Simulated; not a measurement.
Runs of the program on BiBrO. It takes space group P4/nmm (No. 129, tetragonal). The conventional cell has a = 3.916 Å, b = 3.916 Å, c = 8.077 Å, α = 90.00°, β = 90.00°, γ = 90.00°. Bi (site symmetry 4mm) is surrounded by 4 O at 2.32 Å. Around Br (site symmetry 4mm) lie 4 Bi at 3.18 Å and 4 O at 3.42 Å. Around O (site symmetry -4m2) lie 4 Bi at 2.32 Å.

```csv
task,level,spin,cell,k mesh,smearing,points for each segment of the path,gap on the mesh (eV),pressure (GPa),relaxed volume (Å³/atom),largest force (eV/Å)
single point,PBE,off,as given,7 × 7 × 4,gaussian 0.012 eV,-,2.18,4.0,-,0.41
relaxation of cell and atoms,BLYP,off,relaxed,7 × 7 × 4,fermi-dirac 0.05 eV,-,2.31,0.0,31.16,0.01
band structure,revPBE,off,as given,7 × 7 × 4,fermi-dirac 0.05 eV,14,2.24,5.8,-,0.50
relaxation of cell and atoms,RPBE,off,relaxed,7 × 7 × 4,fermi-dirac 0.05 eV,-,2.42,0.0,27.28,-
band structure,PBEsol,"SOC, no magnetisation",as given,5 × 5 × 3,fermi-dirac 0.05 eV,14,1.77,0.4,-,(a)
band structure,RPBE,off,as given,7 × 7 × 4,fermi-dirac 0.05 eV,14,2.26,6.5,-,(b)
relaxation of cell and atoms,revPBE,off,relaxed,7 × 7 × 4,fermi-dirac 0.05 eV,-,2.43,0.0,28.55,-
band structure,BLYP,off,as given,7 × 7 × 4,fermi-dirac 0.05 eV,14,2.26,8.1,-,0.64
```

Alike in all rows: potentials or basis built-in PAW; cutoff (eV) 420.

**Question.** Estimate the missing entries.

**Answer.** (a) 0.28; (b) 0.53.

Caveats: spin-orbit coupling is left out, which as a rule narrows the gap of such compounds by several tenths of an eV (some runs); the PAW data sets come from PBE, with cores solved anew for the run's functional, which leaves a small shift of forces and pressure (some runs); odd divisions of the mesh miss points on the zone boundary, where band edges often lie, so the gap on the mesh can be too wide (some runs); the volume moved by over 15 % (some runs); the plane-wave basis is chosen anew once the cell has moved, so the energies of steps on either side of that aren't comparable (some runs); this functional lacks dispersion, which binds the layers, so the pressure and a relaxed spacing across them are unreliable, and here the layers came unbound (some runs); the volume moved by +51 % from the deposited cell, more than functionals usually miss (some runs).

A k mesh can miss the band edges, and rows without SOC leave out spin-orbit coupling on Bi, Br.

Timing: 8 timed runs behind this (inputs of 6 atoms) took 2 to 90 s of wall time each (median 30 s), on 2 threads of Intel Xeon 6975P-C (Granite Rapids). Of these: PBE single point, 2 s; BLYP band structure, 6.4 s; revPBE band structure, 8.7 s; RPBE cell relaxation, 51 s; BLYP cell relaxation, 84 s; PBEsol band structure with spin-orbit coupling, 90 s. Launch command: `dft run input.yaml --threads 2 --pin off --max-ram 5632MiB --backend cpu --events-out ev --progress --plain --runs-dir out`. This isn't a like-for-like benchmark. The hosts were shared, so the times are rough. The program was a development build.
